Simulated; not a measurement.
**MnPt3 (Pm-3m): equation of state**

One table from this session's results is given with a row withheld; the runs are named, their logs left out.

Method: DFT PBE, scalar-relativistic, plane waves, PAW.

Spin polarisation is switched off on purpose; where the compound carries moments, volume, stiffness and gap are then not the real material's.

## The structure to begin with

Symmetry: Pm-3m, No. 221, cubic system. Conventional cell: a = 3.869 Å, b = 3.869 Å, c = 3.869 Å, α = 90.00°, β = 90.00°, γ = 90.00°. Around Mn (site symmetry m-3m) lie 12 Pt at 2.74 Å. Around Pt (site symmetry 4/mmm) lie 4 Mn at 2.74 Å and 8 Pt at 2.74 Å.

Coordinates:

```
CELL_PARAMETERS angstrom
3.86921 0.00000 0.00000
0.00000 3.86921 0.00000
0.00000 0.00000 3.86921
ATOMIC_POSITIONS crystal
Mn 0.00000 0.00000 0.00000
Pt 0.00000 0.50000 0.50000
Pt 0.50000 0.00000 0.50000
Pt 0.50000 0.50000 0.00000
```

This cell comes from an earlier session at PBE: 14.481 Å³/atom at -0.03 GPa, on a 10×10×10 mesh.

Volume factors to run: 0.980, 1.020, 0.960, 1.040.

The first run:

File input.yaml:

```yaml
crystal:
  lattice:
    - [3.8432366707, 0.0, 0.0]
    - [0.0, 3.8432366707, 0.0]
    - [0.0, 0.0, 3.8432366707]
  atoms:
    - { symbol: Mn, position: [0.0, 0.0, 0.0] }
    - { symbol: Pt, position: [0.0, 0.5, 0.5] }
    - { symbol: Pt, position: [0.5, 0.0, 0.5] }
    - { symbol: Pt, position: [0.5, 0.5, 0.0] }
basis:
  ecutwfc: 420
  ecutrho_ratio: 4
kpoints:
  mp_grid: { grid: [10, 10, 10] }
hamiltonian:
  xc: pbe
scf:
  occupations: { method: gaussian, width: 0.05 }
output:
  forces: true
  stress: true
  eigenvalues: true
```

On the command line:

```
dft run input.yaml --threads 1 --pin off --max-ram 2560MiB --backend cpu --events-out ev --progress --plain --runs-dir out
```

Steps of the session up to this table: At 0.980 of the relaxed volume; Volume × 1.020; Volume × 0.960; Scaling the volume by 1.040.

One table of the session follows, with a row left open; its other results are not shown here.

It belongs to the step «Energy and pressure against volume». 

| volume (Å³/atom) | energy (meV/atom) | pressure (GPa) |
| --- | --- | --- |
| 13.902 | 19.86 | 11.54 |
| 14.192 | ? | ? |
| 14.481 | 0.00 | -0.03 |
| 14.771 | 4.52 | -4.83 |
| 15.060 | 17.19 | -9.06 |

Q: Estimate the row for volume (Å³/atom) = 14.192 from the others.

Worked estimate for «energy (meV/atom)». A straight line through the neighbours (13.902, 19.86) and (14.481, 0.00) gives 19.86 + (0.00 − 19.86) × (14.192 − 13.902) / (14.481 − 13.902) = 9.91; a parabola fitted to 3 rows on both sides gives 5.10.

As computed: energy (meV/atom): 4.71; pressure (GPa): 5.40. In «energy (meV/atom)» the line misses by +5.20 and the parabola by +0.39.

Cost: 5 of the runs behind this (inputs of 4 atoms) took 2.8 to 29 s of wall time each (median 2.9 s), on one thread of Intel Xeon 6975P-C (Granite Rapids). The hosts were shared, so the times are rough. The program was a development build.
